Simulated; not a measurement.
# TaRu: how the settings move a relaxation

How sensitive is a relaxation of TaRu to its settings? A reference run comes first, then one run with altered input.

Program: an electronic-structure code. Level of theory: reference: DFT, PBE, PAW with the program's default frozen-core files, scalar-relativistic. These are calculated values, not measurements.

1 further run of the same task is left out (it didn't finish).

**1. The structure to begin with**

Symmetry: P4/mmm, No. 123, tetragonal system. Conventional cell: a = 3.053 Å, b = 3.053 Å, c = 3.389 Å, α = 90.00°, β = 90.00°, γ = 90.00°. Around Ta (site symmetry 4/mmm) lie 8 Ru at 2.74 Å and 4 Ta at 3.05 Å. Ru (site symmetry 4/mmm) has 8 Ta at 2.74 Å and 4 Ru at 3.05 Å as nearest neighbours.

Coordinates:

```
CELL_PARAMETERS angstrom
3.05300 0.00000 0.00000
0.00000 3.05300 0.00000
0.00000 0.00000 3.38900
ATOMIC_POSITIONS crystal
Ta 0.50000 0.50000 0.50000
Ru 0.00000 0.00000 0.00000
```

**2. Reference**

input.yaml reads:

```yaml
crystal:
  lattice:
    - [3.053, 0.0, 0.0]
    - [0.0, 3.053, 0.0]
    - [0.0, 0.0, 3.389]
  atoms:
    - { symbol: Ta, position: [0.5, 0.5, 0.5] }
    - { symbol: Ru, position: [0.0, 0.0, 0.0] }
kpoints:
  mp_grid: { grid: [13, 13, 12] }
scf:
  occupations: { method: fermi_dirac, width: 0.05 }
hamiltonian:
  xc: pbe
  pseudopotentials: { kind: paw }
output:
  forces: true
  stress: true
relax:
  f_tol: 0.005
  max_steps: 50
  cell: {}
```

Started as:

```
$ dft run input.yaml --threads 1 --pin off --max-ram 2048MiB --backend cpu --events-out ev --progress --plain --runs-dir out
```

**3. Variant: mp_grid.grid [9, 9, 8], occupations.method tetrahedron_uncorrected, width left out**

Edit input.yaml of step 2 so:

```diff
@@ -9,5 +9,5 @@
 kpoints:
-  mp_grid: { grid: [13, 13, 12] }
+  mp_grid: { grid: [9, 9, 8] }
 scf:
-  occupations: { method: fermi_dirac, width: 0.05 }
+  occupations: { method: tetrahedron_uncorrected }
 hamiltonian:
```

What does the calculation give? Wanted: for each run, ending; energy change; pressure; gap; force.

The runs gave:

```csv
run,ending,energy change,pressure (GPa),gap (eV),force (eV/Å),cycles,time
reference,converged,0,0.0,0.00,0.00,29,23 s
"1: mp_grid.grid [9, 9, 8], occupations.method tetrahedron_uncorrected, width left out",converged,+37.2 meV/atom (σ→0),0.0,0.00,0.00,32,11 s
```

What this shows: Changing the k-point mesh and smearing moves the energy by +37.2 meV/atom (σ→0 values), and the final volume goes from 31.98 to 32.07 Å³. More than one kind of setting changed, and this run alone doesn't tell their shares apart. Cost: 32 SCF cycles against 29, 11 s against 23 s.

Hardware for the timed runs behind this: one thread of Arm Neoverse V2. The hosts were shared, and the program was a development build.
